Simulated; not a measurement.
Runs of the program on Ag. Symmetry: Fm-3m, No. 225, cubic system. The conventional cell has a = 4.085 Å, b = 4.085 Å, c = 4.085 Å, α = 90.00°, β = 90.00°, γ = 90.00°. Ag (site symmetry m-3m) has 12 Ag at 2.89 Å as nearest neighbours.

| task | level | potentials or basis | spin | cell | k mesh | cutoff (eV) | smearing | gap on the mesh (eV) | pressure (GPa) | relaxed volume (Å³/atom) |
| --- | --- | --- | --- | --- | --- | --- | --- | --- | --- | --- |
| relaxation of cell and atoms | RPBE+D4 | all-electron LAPW, scalar-relativistic | off | relaxed | 11 × 11 × 11 | - | fermi-dirac 0.05 eV | - | 0.0 | (a) |
| single point | RPBE | all-electron LAPW, scalar-relativistic | off | as given | 11 × 11 × 11 | 241 | gaussian 0.05 eV | none | 8.4 | - |
| elastic constants | LDA | all-electron LAPW, scalar-relativistic | off | as given | 8 × 8 × 8 | 258 | fermi-dirac 0.05 eV | none | -6.7 | - |
| band structure | BLYP | all-electron LAPW, scalar-relativistic | off | as given | 11 × 11 × 11 | 240 | fermi-dirac 0.05 eV | - | (b) | - |
| relaxation of cell and atoms | BLYP+D3(BJ) | all-electron LAPW, scalar-relativistic | off | relaxed | 11 × 11 × 11 | - | fermi-dirac 0.05 eV | - | 0.0 | 16.89 |
| relaxation of cell and atoms | RPBE+D3(BJ) | all-electron LAPW, scalar-relativistic | off | relaxed | 11 × 11 × 11 | - | fermi-dirac 0.05 eV | - | 0.0 | 14.20 |

Alike in all rows: basis error allowed 0.001 eV/atom.

**Question.** Fill in the values left out.

**Answer.** (a) 16.88; (b) 12.0.

Caveats: the k mesh is thin for a metal, which can move the energy by tens of meV per atom (some runs); a metal's response needs a denser mesh (some runs); the cell is more than 3 GPa from zero pressure, which shifts response properties (some runs); elastic constants of metals need much finer meshes, so these are rough (some runs); the volume moved by over 15 % (some runs); the volume moved by -17 % from the deposited cell, more than functionals usually miss (some runs).

A k mesh can miss the band edges, and the runs leave out spin-orbit coupling on Ag.

A gap of «none» marks a metal or a gap under the smearing width.

Runs at the PBE level aren't shown here.

Wall times: RPBE single point, 4.7 s; BLYP band structure, 7 s; RPBE+D4 cell relaxation, 12 s; BLYP+D3(BJ) cell relaxation, 13 s; RPBE+D3(BJ) cell relaxation, 15 s; LDA elastic-constant run, 25 s. They ran on one thread of Arm Neoverse V1. Launch command: `dft run input.yaml --threads 1 --pin off --max-ram 3072MiB --backend cpu --events-out ev --progress --plain --runs-dir out`. Each time covers all that its run computed. The hosts were shared, and the program was a development build.
